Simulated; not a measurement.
WN2 (P-6m2) from a database structure was relaxed with 5 functionals, cell and atoms free, the symmetry of the start kept (meshes: PBE 12×12×6, r2SCAN 12×12×6, PBEsol 12×12×6, LDA 12×12×6, HSE06 6×6×4). Calculated for a static, non-magnetic cell.

The r2SCAN result:
```xyz
3
Lattice="2.9100 0.0000 0.0000 -1.4550 2.5202 0.0000 0.0000 0.0000 3.8928" Properties=species:S:1:pos:R:3 pbc="T T T"
W     1.4550    0.8401    1.9464
N     0.0000    0.0000    3.1845
N     0.0000    0.0000    0.7083
```

Space group P-6m2 (No. 187), hexagonal; a = 2.910 Å, c = 3.893 Å in the conventional setting, 9.52 Å³ an atom. W is surrounded by 6 N at 2.09 Å and 6 W at 2.91 Å; N is surrounded by 1 N at 1.42 Å and 3 W at 2.09 Å.

(1) How does the cell change with HSE06?

(2) What lattice does LDA give?

(3) Held at the r2SCAN cell, what mean stress do LDA and PBE find, and does its sign point to their own minimum?

## Answers

(1) a = 2.897 Å, c = 3.871 Å; the volume differs by -1.4 % from r2SCAN's. Around W lie 6 N at 2.08 Å and 6 W at 2.90 Å; around N lie 1 N at 1.41 Å and 3 W at 2.08 Å.

(2) a = 2.878 Å, c = 3.867 Å; the volume differs by -2.8 % from r2SCAN's. W has 6 N at 2.07 Å and 6 W at 2.88 Å; N has 1 N at 1.40 Å and 3 W at 2.07 Å.

(3) Yes. LDA -10.52 GPa, and its relaxed volume is -2.8 % from r2SCAN's; PBE +5.87 GPa, and its relaxed volume is +1.6 % from r2SCAN's. Compression counts positive, so a positive stress asks for a larger cell.

Wall time of the runs with 3 atoms in the input: LDA single point, 1.3 s; PBE band structure, 1.4 s; LDA relaxation, 6.2 s; PBE relaxation, 7.1 s; PBEsol relaxation, 7.5 s; r2SCAN relaxation, 10 s; HSE06 relaxation, 54 s. They ran on 2 threads of Intel Xeon 6975P-C (Granite Rapids). Each time covers all that its run computed. The hosts were shared with other jobs. The program was a development build.
